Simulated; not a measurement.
**YNiC2: the effect of fixed moment**

YNiC2:

```
CELL_PARAMETERS angstrom
3.61052 0.00000 0.00000
0.00000 2.24280 2.99123
0.00000 -2.24280 2.99123
ATOMIC_POSITIONS crystal
Y 0.00000 0.00314 0.00314
Ni 0.50000 0.61343 0.61343
C 0.50000 0.15059 0.45584
C 0.50000 0.45584 0.15059
```

The cell is a database's computed one.

Alike in all runs:

| Quantity | Value |
| --- | --- |
| Program | unnamed code |
| Task | single point |
| Functional | PBEsol |
| Potentials or basis | built-in PAW |
| Cutoff | 420 eV (not typed: the program's choice for these potentials) |
| k mesh | 6 × 6 × 6 |
| Occupations | fermi-dirac, width 0.05 eV |

```tsv
fixed moment	spin	starting moments	energy over the lowest run (meV/atom)	pressure (GPa)	largest force (eV/Å)
0	collinear spin, program default start	-	0.0	-3.6	0.14
0.2	collinear spin, ferromagnetic start	[0.0, 0.2, 0.0, 0.0] μB	?	?	?
0.5	collinear spin, ferromagnetic start	[0.0, 0.5, 0.0, 0.0] μB	18.2	-3.3	0.19
0.8	collinear spin, ferromagnetic start	[0.0, 0.8, 0.0, 0.0] μB	48.6	-3.0	0.24
1	collinear spin, ferromagnetic start	[0.0, 1.0, 0.0, 0.0] μB	81.7	-2.5	0.28
1.2	collinear spin, ferromagnetic start	[0.0, 1.2, 0.0, 0.0] μB	122.7	-1.9	0.41
1.5	collinear spin, ferromagnetic start	[0.0, 1.5, 0.0, 0.0] μB	198.8	-1.1	0.62
2	collinear spin, ferromagnetic start	[0.0, 2.0, 0.0, 0.0] μB	350.2	0.9	1.00
```

What does the run with fixed moment 0.2 give?

Energy over the lowest run 2.0 meV/atom; pressure -3.5 GPa; largest force 0.15 eV/Å.

Worked out: A parabola through the other rows of the energy over the lowest run, of slope 28.3 meV/atom per unit of fixed moment there, gives 1.1 meV/atom, against the run's 2.0. A parabola through the other rows of the pressure, of slope 0.423 GPa per unit of fixed moment there, gives -3.6 GPa, against the run's -3.5. A parabola through the other rows of the largest force, of slope 0.0126 eV/Å per unit of fixed moment there, gives 0.14 eV/Å, against the run's 0.15.

Caveats: the total moment is fixed, so each spin has its own Fermi level; the PAW data sets come from PBE, with cores solved anew for the run's functional, which leaves a small shift of forces and pressure; the thresholds are loose for stress.

Timing: 8 timed runs behind this (PBEsol single point; inputs of 4 atoms) needed 4.8 to 9.3 s of wall time each (median 7 s), on 2 threads of Intel Xeon Platinum 8375C (Ice Lake). Launch command: `dft run input.yaml --threads 2 --pin off --max-ram 5632MiB --backend cpu --events-out ev --progress --plain --runs-dir out`. The hosts were shared, and the program was a development build.
